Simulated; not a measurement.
Ti$_{2}$Te$_{2}$P at several levels of theory

One geometry, relaxed with PBE+D3(BJ), and single points on it; plane waves with PAW potentials, scalar-relativistic unless the row names spin-orbit coupling. No spin polarisation. Meshes are on the primitive cell of 5 atoms. Gaps are the least over mesh and band path; pressure is positive in compression. Smearing is Gaussian, 0.10 eV. Rows that don't name D3 lack it, which shows in their pressure.

Space group R-3m:H (No. 166). a = 3.595 Å, b = 3.595 Å, c = 27.763 Å, α = 90.00°, β = 90.00°, γ = 120.00°
```json
{"atom": "Ti", "site": "6c", "symmetry": "3m", "x": "0.6667", "y": "0.3333", "z": "0.9529"}
{"atom": "Te", "site": "6c", "symmetry": "3m", "x": "0.3333", "y": "0.6667", "z": "0.8876"}
{"atom": "P", "site": "3a", "symmetry": "-3m", "x": "0.0000", "y": "0.0000", "z": "0.0000"}
```

```tsv
level	cutoff (eV)	k mesh	gap (eV)	pressure (GPa)	rough cost with bands (core-min)
PBE+D3(BJ)	420	12×12×12	0	0.0	2.9
```

Problem. What do r2SCAN, PBE+D3(BJ) with spin-orbit coupling, LDA give on the same cell?

Solution.
| level | cutoff (eV) | k mesh | gap (eV) | pressure (GPa) | rough cost with bands (core-min) |
| --- | --- | --- | --- | --- | --- |
| r2SCAN | 500 | 12×12×12 | 0 | 4.3 | 5 |
| PBE+D3(BJ) with spin-orbit coupling | 420 | 12×12×12 | 0 | 0.1 | 8 |
| LDA | 420 | 12×12×12 | 0 | -2.3 | 3 |

Spin-orbit coupling is left out except in a row that names it, which matters for the bands of heavy elements.

Hardware used for the timed runs behind this: 2 threads of Arm Neoverse V2. The hosts were shared, and the program was a development build.
